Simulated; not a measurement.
Br in its lowest state found on the top face of a (111) slab of ZrS (Fm-3m (No. 225)), 6 planes, outer planes Zr (top) and S (bottom); 1 a cell of 47.35 Å², its atoms last:

```
CELL_PARAMETERS angstrom
7.39424 0.00000 0.00000
-3.69712 6.40360 0.00000
0.00000 0.00000 26.54672
ATOMIC_POSITIONS crystal
S 0.16667 0.33333 0.32019
S 0.16667 0.83333 0.32019
S 0.66667 0.33333 0.32019
S 0.66667 0.83333 0.32019
Zr 0.33333 0.16667 0.37705
Zr 0.33333 0.66667 0.37705
Zr 0.83333 0.16667 0.37705
Zr 0.83333 0.66667 0.37705
S 0.50000 0.50000 0.43390
S 0.50000 0.00000 0.43390
S 0.00000 0.50000 0.43390
S 0.00000 0.00000 0.43390
Zr 0.69679 0.34839 0.49458
Zr 0.66667 0.83333 0.49421
Zr 0.15161 0.34839 0.49458
Zr 0.15161 0.80321 0.49458
S 0.82796 0.67204 0.55279
S 0.82796 0.15593 0.55279
S 0.34407 0.67204 0.55279
S 0.33333 0.16667 0.53619
Zr 0.00000 0.50000 0.59501
Zr 0.02885 0.01443 0.59771
Zr 0.48557 0.47115 0.59771
Zr 0.48557 0.01443 0.59771
Br 0.66667 0.83333 0.66621
```

Method: DFT PBE, scalar-relativistic, plane waves, PAW. Settings: cutoff 420 eV, Γ-centred mesh 6×6×1 on the computed 25-atom cell, Gaussian smearing of 0.10 eV; no spin polarisation. A dipole correction removes the field between periodic images along c.

The clean top face has a work function of 4.11 eV. Adsorption changes the slab's dipole along +c by Δp = +0.0283 e·Å a cell (+0.14 D an adsorbate).

Question: What change of work function does the Helmholtz equation give?

Answer: A sheet of dipoles makes a step in an electron's potential energy of −e·Δp/(ε0·A), and e/ε0 = 180.95 eV·Å for Δp in e·Å: −180.95 × (0.0283)/47.35 = -0.11 eV. This is the change of φ(top) − φ(bottom). If the bottom face is unmoved, φ(top) becomes 4.00 eV.

Question: How does that compare with the calculation?

Answer: φ(top) changes by -0.13 eV and φ(bottom) by -0.02 eV, so their difference changes by -0.11 eV. The bottom face hardly moves.

Question: What does the sign say about the electrons?

Answer: The change of dipole points out of the surface, so the work function falls. Electrons move towards the slab, or their spill-out is pushed back. Δp also holds the adsorbate's own dipole and the moves of the surface atoms, so it isn't a charge transfer alone.

Spin polarisation was left out, and a magnetic state may lie lower.

Wall time of the runs, where recorded: PBE cell relaxation (2 atoms), 16 s on one thread of Arm Neoverse V1; PBE single point, 4.4 min on 4 threads (processor not recorded); PBE relaxation (3 runs, 24 to 25 atoms), 3.9 to 6.3 min each on 4 threads of Intel Xeon Platinum 8259CL (Skylake/Cascade Lake). Launch command of the longest: `dft run input.yaml --threads 4 --pin off --max-ram 10240MiB --backend cpu --events-out ev --progress --plain --runs-dir out`. Each time covers all that its run computed. Some hosts were shared, so the times are rough. The program was a development build.
